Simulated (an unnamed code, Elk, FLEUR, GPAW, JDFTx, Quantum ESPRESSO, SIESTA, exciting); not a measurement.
CaO: programs and potentials compared

```xyz
2
Lattice="0.0000 2.4036 2.4036 2.4036 0.0000 2.4036 2.4036 2.4036 0.0000" Properties=species:S:1:pos:R:3 pbc="T T T"
Ca    0.0000    0.0000    0.0000
O     2.4036    2.4036    2.4036
```

The cell is a database's computed one, not the measured one.

Alike in all runs: task band structure; functional PBE; k mesh 10 × 10 × 10; occupations fermi-dirac, width 0.05 eV; no spin polarisation; no spin-orbit coupling. Pressure is positive in compression and, in plane waves, holds the error of the finite cutoff, which the unnamed code's Pulay term estimates and takes out. Gaps are the smaller of the mesh's and the band path's.

```csv
program and potentials,plane-wave cutoff (eV),notes,band gap (eV),pressure (GPa)
"Elk, all-electron APW+lo",-,-,3.66,-
"exciting, all-electron LAPW+lo, shipped species files, valence relativity iora*",-,-,3.66,-
"GPAW, GPAW PAW data sets (gpaw-data 1.2.1)",800,-,3.69,2.16
"JDFTx, PseudoDojo-SR-PBE-0.5-standard",1143,-,3.66,-
"unnamed code, SPMS NC",1034,-,?,?
"FLEUR, all-electron, FLAPW",-,-,3.65,-
"SIESTA, files PseudoDojo sr-pbe-0.4.1-standard, TZDP (energy shift 0.003 Ry; two zetas on semicore shells; d shell added on Ca)",-,atomic basis,3.62,1.80
"unnamed code, all-electron LAPW, scalar-relativistic",-,-,3.65,1.60
"unnamed code, PseudoDojo stringent (PBE files)",1252,-,3.66,1.36
"unnamed code, unnamed-code PAW (files of its older set among them)",900,Pulay term of +0.03 GPa included,3.65,1.60
"Quantum ESPRESSO, PseudoDojo 0.4.1 SR PBE standard",1143,-,3.66,1.29
```

Question: Estimate from the other rows what the run with the unnamed code, SPMS NC gave.

Answer: Band gap 3.63 eV; pressure 1.32 GPa. Its pressure holds a Pulay term of +0.28 GPa. The other rows, which needn't bracket it: band gap 3.62 to 3.69; pressure 1.29 to 2.16.

Time and hardware: PBE band structure in GPAW, 59 s on one thread. Each time covers all that its run computed. The hosts were shared, so the times are rough. The unnamed code was a development build. Quantum ESPRESSO was version 7.5.
